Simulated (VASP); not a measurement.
CdAu under changes of volume

One of the cells (18.663 Å³/atom); the others are scaled copies at fixed shape and fractional positions:

```
CELL_PARAMETERS angstrom
3.34199 0.00000 0.00000
0.00000 3.34199 0.00000
0.00000 0.00000 3.34199
ATOMIC_POSITIONS crystal
Au 0.00000 0.00000 0.00000
Cd 0.50000 0.50000 0.50000
```

* Program: VASP 6.6.1
* Functional: PBE
* Potentials or basis: VASP PAW PBE potentials, release 64 (Au, Cd)
* Cutoff: 520 eV
* k mesh: 8 × 8 × 8
* Occupations: fermi-dirac, width 0.05 eV
* Spin: no spin polarisation

| volume (Å³/atom) | energy over the lowest point (meV/atom) | pressure (GPa) |
| --- | --- | --- |
| 17.199 | 106.88 | 16.8 |
| 17.565 | 72.37 | 13.2 |
| 17.931 | 45.64 | 10.0 |
| 18.663 | 12.05 | 4.7 |
| 19.029 | ? | ? |
| 19.395 | 0.00 | 0.6 |

Task: What does the run at 19.029 Å³/atom give?

Result: Energy over the lowest point 3.66 meV/atom; pressure 2.5 GPa.

Worked out: A Birch-Murnaghan fit of order 3 (a polynomial in V^(-2/3)) to the other rows has its minimum at 19.53 Å³/atom, just outside them, with B0 = V·E''(V) = 93 GPa and B' = 5.7. It gives 3.65 meV/atom at 19.029 Å³/atom, against the run's 3.66, and -dE/dV = 2.6 GPa, against 2.5.

Energies are extrapolated to zero smearing.

Cost: 6 timed runs behind this (PBE equation of state; inputs of 2 atoms) needed 7.7 to 14 s of wall time each (median 12 s), on one MPI rank of Intel Xeon 6975P-C (Granite Rapids). Launch command: `mpirun -np 1 vasp_std > vasp.out`. The hosts were shared, so the times are rough.
